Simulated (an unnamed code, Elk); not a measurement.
**MgSc: a sweep of one setting**

```
Mg Sc
1.0
     3.59645    0.00000    0.00000
     0.00000    3.59645    0.00000
     0.00000    0.00000    3.59645
Mg Sc
1 1
Direct
  0.00000 0.00000 0.00000
  0.50000 0.50000 0.50000
```

Atoms are numbered in the order listed.

Conventional cell: a = 3.596 Å, b = 3.596 Å, c = 3.596 Å, α = 90.00°, β = 90.00°, γ = 90.00°. Mg (atom 1) has 8 Sc at 3.11 Å as nearest neighbours. Sc (atom 2) is surrounded by 8 Mg at 3.11 Å.

Structure from Materials Project entry mp-1174 (possibly hypothetical), not relaxed further.

Spin polarisation is left out, and whether a magnetic state lies lower isn't shown here.

Sphere radii of the base run: Mg 2.20, Sc 2.40 bohr.

Level of theory: Elk 11.2.3 with local patches, DFT, PBE, all-electron APW+lo, Dirac cores, scalar-relativistic bands.

Settings: a Γ-centred 8×8×8 k mesh, Fermi–Dirac smearing of 0.0272 eV, R·Kmax = 8 on the mean sphere radius, lmax = 10, no spin polarisation; Elk's stock basis has no local orbital for empty d or f shells, so empty levels can lie too high; the unnamed code's LAPW agrees with Elk's plain run of this crystal in finding no gap (where the two part, Elk's levels and gaps are left out). One setting is then changed at a time. Where lmaxapw falls under 7, lmaxo is cut to it too; an energy that falls with a smaller angular cutoff is a truncation error, not a better state.

| lmaxapw | free energy less the base's (meV/atom) | Mg1 1s below the Fermi level (eV) | charge in the sphere of Mg1 (e) | loops | basis size at Γ |
| --- | --- | --- | --- | --- | --- |
| 10 (base) | 0.0 | 1254.55 | 10.534 | 16 | 280 |
| 4 | -3.9 | 1254.55 | 10.534 | 16 | 280 |
| 5 | -1.1 | 1254.55 | 10.534 | 16 | 280 |
| 6 | -0.3 | 1254.55 | 10.534 | 16 | 280 |
| 8 | 0.0 | 1254.55 | 10.534 | 16 | 280 |
| 12 | 0.0 | 1254.55 | 10.534 | 16 | 280 |

Wall time with 2 atoms in the input: unnamed code, 5.5 s, on one thread (processor not recorded). Time covers all that its run computed. The unnamed code was a development build.
